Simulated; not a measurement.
# ZrS2 (P-3m1): notebook, part 2 of 2

### 4 Band structure, PBEsol

Input file input.yaml:

```yaml
crystal:
  lattice:
    - [3.6913825498, 0.0, 0.0]
    - [-1.8456912749, 3.1968310632, 0.0]
    - [0.0, 0.0, 6.04107701]
  atoms:
    - { symbol: Zr, position: [0.0, 0.0, 0.0] }
    - { symbol: S, position: [0.3333333333, 0.6666666667, 0.23790997] }
    - { symbol: S, position: [0.6666666667, 0.3333333333, 0.76209003] }
kpoints:
  mp_grid: { grid: [8, 8, 5] }
  band_path:
    path:
      - [0.0, 0.0, 0.0]
      - [0.5, 0.0, 0.0]
      - [0.3333333333, 0.3333333333, 0.0]
      - [0.0, 0.0, 0.0]
      - [0.0, 0.0, 0.5]
      - [0.5, 0.0, 0.5]
      - [0.3333333333, 0.3333333333, 0.5]
      - [0.0, 0.0, 0.5]
    npoints: 8
scf:
  occupations: { method: fermi_dirac, width: 0.05 }
hamiltonian:
  xc: pbesol
  pseudopotentials: { kind: all_electron, lapw: { basis_error: 0.002 } }
output:
  forces: true
  stress: true
  eigenvalues: true
```

The run is started by

```bash
$ dft run input.yaml --threads 2 --pin off --max-ram 6144MiB --backend cpu --events-out ev --progress --plain --runs-dir out
```

It took 14 s on 2 threads of Arm Neoverse V1, shared host; peak memory 0.34 GiB.

The run converged. Its results:

```yaml
Free_energy: -119567.6690 eV
Pressure: -2.5 GPa
Largest_force: 0.150 eV/Å
Band_gap_on_the_k_mesh: 0.98 eV, indirect (least direct gap 1.58 eV)
Band_gap_along_the_path: 0.96 eV, indirect (least direct gap 1.58 eV)
```

Forces on the atoms (eV/Å):
```
Zr   0.000  0.000  0.000
S    0.000  0.000 -0.150
S    0.000  0.000  0.150
```

Stress tensor (GPa, compression positive):
```
-3.09  0.00  0.00
 0.00 -3.09  0.00
 0.00  0.00 -1.33
```

Levels at the corners of the path, in eV from the valence-band top:
```
point  band 24  band 25  band 26  band 27  band 28  band 29  band 30  band 31  band 32  band 33
    Γ    -2.78    -2.78    -0.08    -0.08    -0.05     1.53     1.53     2.37     4.99     4.99
    M    -2.59    -2.46    -2.38    -1.68    -1.17     1.13     3.21     3.46     5.68     5.90
    K    -3.31    -3.31    -1.99    -1.99    -1.43     2.14     3.15     3.15     4.96     4.96
    Γ    -2.78    -2.78    -0.08    -0.08    -0.05     1.53     1.53     2.37     4.99     4.99
    A    -2.76    -2.76    -1.62    -0.18    -0.18     1.51     1.51     2.69     5.29     5.29
    L    -3.10    -2.57    -2.22    -0.98    -0.80     0.96     3.20     3.46     5.29     5.71
    H    -3.44    -3.08    -1.88    -1.75    -1.75     2.24     2.89     2.89     5.49     5.49
    A    -2.76    -2.76    -1.62    -0.18    -0.18     1.51     1.51     2.69     5.29     5.29
```

Caveat: this functional lacks dispersion, which binds the layers, so the pressure and a relaxed spacing across them are unreliable.

### 5 Band structure, r2SCAN

Changes to input.yaml since step 4:

```diff
@@ -25,3 +25,3 @@
 hamiltonian:
-  xc: pbesol
+  xc: r2scan
   pseudopotentials: { kind: all_electron, lapw: { basis_error: 0.002 } }
```

Potentials or basis: all-electron LAPW, scalar-relativistic.

The run is started by

```bash
$ dft run input.yaml --threads 2 --pin off --max-ram 6144MiB --backend cpu --events-out ev --progress --plain --runs-dir out
```

Output:

```text
Warning: RAYON_NUM_THREADS=2 ignored (pool sized by the plan → 2); use --threads N
LAPW: plane waves up to 7.260 Å⁻¹, error target 2.0e-3 eV per atom; small_component_spin mean_spin; S in spheres of 1.164 Å, 14 of its electrons in bands, Dirac shells []; Zr in spheres of 1.406 Å, 28 of its electrons in bands, Dirac shells [] (how accurate: hamiltonian.pseudopotentials.lapw.basis_error, Limitations)
Engine: dft, aarch64-unknown-linux-gnu
Pseudopotentials: kind: all_electron
[... 62 lines left out ...]
  k-point 0: bands = ["-310.5023", "-310.5023", "-310.5023", "-201.5847", "-201.5847", "-164.3663", "-164.3661", "-164.3661", "-164.3605", "-164.3605", "-144.2733", "-144.2733", "-144.2722", "-144.2722", "-144.2722", "-144.2722", "-43.3789", "-20.7256", "-20.5762", "-20.5762", "-5.8534", "-4.4016", "2.9832", "4.3790", "4.3790", "7.1571", "7.1571", "7.2171", "9.1711", "9.1711", "10.0714", "12.6090", "12.6090", "13.7559"]
  k-point 1: bands = ["-310.5023", "-310.5023", "-310.5023", "-201.5847", "-201.5847", "-164.3663", "-164.3661", "-164.3661", "-164.3605", "-164.3605", "-144.2733", "-144.2733", "-144.2722", "-144.2722", "-144.2722", "-144.2722", "-43.3789", "-20.7258", "-20.5762", "-20.5762", "-5.7962", "-4.4946", "3.2335", "4.3886", "4.3886", "6.7099", "7.1225", "7.1225", "9.1622", "9.1622", "10.2396", "12.7062", "12.7062", "13.8372"]
  k-point 2: bands = ["-310.5023", "-310.5023", "-310.5023", "-201.5847", "-201.5847", "-164.3663", "-164.3661", "-164.3661", "-164.3605", "-164.3605", "-144.2734", "-144.2733", "-144.2722", "-144.2722", "-144.2722", "-144.2722", "-43.3789", "-20.7260", "-20.5762", "-20.5762", "-5.6843", "-4.6624", "3.7872", "4.4047", "4.4047", "5.8416", "7.0672", "7.0672", "9.1474", "9.1474", "10.4054", "12.8717", "12.8717", "14.0854"]
  k-point 39: bands = ["-310.5023", "-310.5023", "-310.5023", "-201.5847", "-201.5847", "-164.3663", "-164.3661", "-164.3661", "-164.3605", "-164.3605", "-144.2733", "-144.2733", "-144.2722", "-144.2722", "-144.2722", "-144.2722", "-43.3586", "-20.7843", "-20.7134", "-20.6609", "-4.6906", "-4.4965", "3.5084", "3.8392", "4.5253", "5.1497", "5.3778", "5.8055", "9.7024", "10.6090", "10.7561", "12.6661", "13.4993", "15.4360"]
```

bands.tsv:

```text
# k_distance	band_0	band_1	band_2	band_3	band_4	band_5	band_6	band_7	band_8	band_9	band_10	band_11	band_12	band_13	band_14	band_15	band_16	band_17	band_18	band_19	band_20	band_21	band_22	band_23	band_24	band_25	band_26	band_27	band_28	band_29	band_30	band_31	band_32	band_33
[... 69 lines left out ...]
5.889725	-318.447777	-318.447777	-318.447726	-209.530134	-209.530133	-172.311750	-172.311593	-172.311593	-172.306001	-172.306001	-152.218806	-152.218801	-152.217662	-152.217662	-152.217658	-152.217658	-51.324371	-28.671476	-28.521675	-28.521675	-13.607111	-12.639821	-4.021283	-3.538034	-3.538034	-2.286591	-0.887564	-0.887564	1.199452	1.199452	2.480210	4.955658	4.955658	6.187173
```

Run time: 15 s. Hardware: 2 threads of Arm Neoverse V1, shared host; peak memory 0.41 GiB.

What came out:

```yaml
Free_energy: -119681.1328 eV
Pressure: 0.0 GPa
Largest_force: 0.018 eV/Å
Band_gap_on_the_k_mesh: 1.36 eV, indirect (least direct gap 1.95 eV)
Band_gap_along_the_path: 1.34 eV, indirect (least direct gap 1.95 eV)
```

Forces in eV/Å, atoms in the order of the input:
```
Zr   0.000  0.000  0.000
S    0.000  0.000 -0.018
S    0.000  0.000  0.018
```

Stress tensor (GPa, compression positive):
```
-0.02  0.00  0.00
 0.00 -0.02  0.00
 0.00  0.00  0.07
```

Levels at the corners of the path, in eV from the valence-band top:
| point | band 26 | band 27 | band 28 | band 29 | band 30 | band 31 |
| --- | --- | --- | --- | --- | --- | --- |
| Γ | -0.11 | -0.11 | -0.05 | 1.90 | 1.90 | 2.80 |
| M | -2.38 | -1.70 | -1.23 | 1.50 | 3.61 | 3.90 |
| K | -2.02 | -2.02 | -1.47 | 2.55 | 3.54 | 3.54 |
| Γ | -0.11 | -0.11 | -0.05 | 1.90 | 1.90 | 2.80 |
| A | -1.61 | -0.21 | -0.21 | 1.88 | 1.88 | 3.16 |
| L | -2.25 | -1.03 | -0.82 | 1.34 | 3.60 | 3.90 |
| H | -1.91 | -1.80 | -1.80 | 2.65 | 3.30 | 3.30 |
| A | -1.61 | -0.21 | -0.21 | 1.88 | 1.88 | 3.16 |

### 6 Overview

| level | cutoff (eV) | gap on the mesh (eV) | pressure (GPa) | largest force (eV/Å) |
| --- | --- | --- | --- | --- |
| PBE | 201 | 1.05 | 0.5 | 0.05 |
| LDA | 200 | 0.94 | -4.5 | 0.30 |
| PBEsol | 201 | 0.98 | -2.5 | 0.15 |
| r2SCAN | 201 | 1.36 | 0.0 | 0.02 |

Alike in all rows: task band structure; potentials or basis all-electron LAPW, scalar-relativistic; no spin polarisation; cell as given; k mesh 8 × 8 × 5; smearing fermi-dirac 0.05 eV; basis error allowed 0.002 eV/atom.

On the cell as given the gap runs from 0.91 eV (LDA) to 1.34 eV (r2SCAN). The pressure there spans -4.5 GPa (LDA) to 0.5 GPa (PBE); a positive pressure means that this level wants a larger cell, a negative one a smaller.

Caveats: this functional lacks dispersion, which binds the layers, so the pressure and a relaxed spacing across them are unreliable (some runs).

Compare energies only between runs with the same functional and basis.

### 7 How close it comes

Step 2. Measured gap of ZrS2: 1.68 eV (indirect; quoted in “Stress-Tuned Optical Transitions in Layered 1T-MX2 (M= Hf, Zr, Sn; X= S, Se) Crystals”, 2022, arxiv:2210.12074). This calculation gives 1.03 eV (-0.65 eV). Spin-orbit coupling on Zr is left out. The value is that of PBE, without temperature or zero-point motion. Semilocal functionals fall short of measured gaps as a rule. The cell is a database's relaxed one, not the measured one, which moves gaps too.

Step 3. Against the measured gap of ZrS2, 1.68 eV (indirect; quoted in “Stress-Tuned Optical Transitions in Layered 1T-MX2 (M= Hf, Zr, Sn; X= S, Se) Crystals”, 2022, arxiv:2210.12074), the calculated 0.91 eV is off by -0.77 eV. Spin-orbit coupling on Zr is left out. The value is that of LDA, without temperature or zero-point motion. Semilocal functionals fall short of measured gaps as a rule. The cell is a database's relaxed one, not the measured one, which moves gaps too.

Step 4. A measured gap of ZrS2 is 1.68 eV (indirect; quoted in “Stress-Tuned Optical Transitions in Layered 1T-MX2 (M= Hf, Zr, Sn; X= S, Se) Crystals”, 2022, arxiv:2210.12074); the calculated 0.96 eV misses it by -0.72 eV. Spin-orbit coupling on Zr is left out. The value is that of PBEsol, without temperature or zero-point motion. Semilocal functionals fall short of measured gaps as a rule. The cell is a database's relaxed one, not the measured one, which moves gaps too.

Step 5. A measured gap of ZrS2 is 1.68 eV (indirect; quoted in “Stress-Tuned Optical Transitions in Layered 1T-MX2 (M= Hf, Zr, Sn; X= S, Se) Crystals”, 2022, arxiv:2210.12074); the calculated 1.34 eV misses it by -0.34 eV. Spin-orbit coupling on Zr is left out. The value is that of r2SCAN, without temperature or zero-point motion. The cell is a database's relaxed one, not the measured one, which moves gaps too.
